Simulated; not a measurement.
Input and command of a plane-wave DFT calculation:

```yaml
crystal:
  lattice:
    - [1.965109438, -3.4036693891, 0.0]
    - [1.965109438, -1.134556463, -6.4172648725]
    - [10.6115909653, 2.0422016334, 0.0]
  atoms:
    - { symbol: Ga, position: [0.23888684, 0.0073329, 0.2279685667] }
    - { symbol: Ga, position: [0.43888684, 0.0073329, 0.5613019] }
    - { symbol: Ga, position: [0.63888684, 0.0073329, 0.8946352333] }
    - { symbol: Ga, position: [0.644809248, 0.49252688, 0.0629470133] }
    - { symbol: Ga, position: [-0.155190752, 0.49252688, 0.3962803467] }
    - { symbol: Ga, position: [0.044809248, 0.49252688, 0.72961368] }
    - { symbol: P, position: [0.791843736, 0.12494066, 0.1037899267] }
    - { symbol: P, position: [-0.008156264, 0.12494066, 0.43712326] }
    - { symbol: P, position: [0.191843736, 0.12494066, 0.7704565933] }
    - { symbol: As, position: [-0.208259836, 0.62519959, 0.93709449] }
    - { symbol: As, position: [0.391740164, 0.62519959, 0.2704278233] }
    - { symbol: As, position: [0.591740164, 0.62519959, 0.6037611567] }
basis:
  ecutwfc: 420
kpoints:
  mp_grid: { grid: [7, 4, 3] }
hamiltonian:
  xc: pbesol
scf:
  occupations: { method: gaussian, width: 0.05 }
output:
  forces: true
  stress: true
  eigenvalues: true
  write_density: true
  write_potential: true
  elf: true
  volumetric_format: npy
```

```bash
dft run input.yaml --threads 2 --pin off --max-ram 5120MiB --backend cpu --events-out ev --progress --plain --runs-dir out
```

Processor: Arm Neoverse V2, 2 threads, on a host shared with other jobs.

How long does it run, and how much memory does it take?

About 80 s on 2 threads of Arm Neoverse V2, on a shared host, peak memory 0.94 GiB. It solves 83 bands at 43 k points (the mesh reduced by symmetry) with about 5057 plane waves, in 9 SCF iterations.
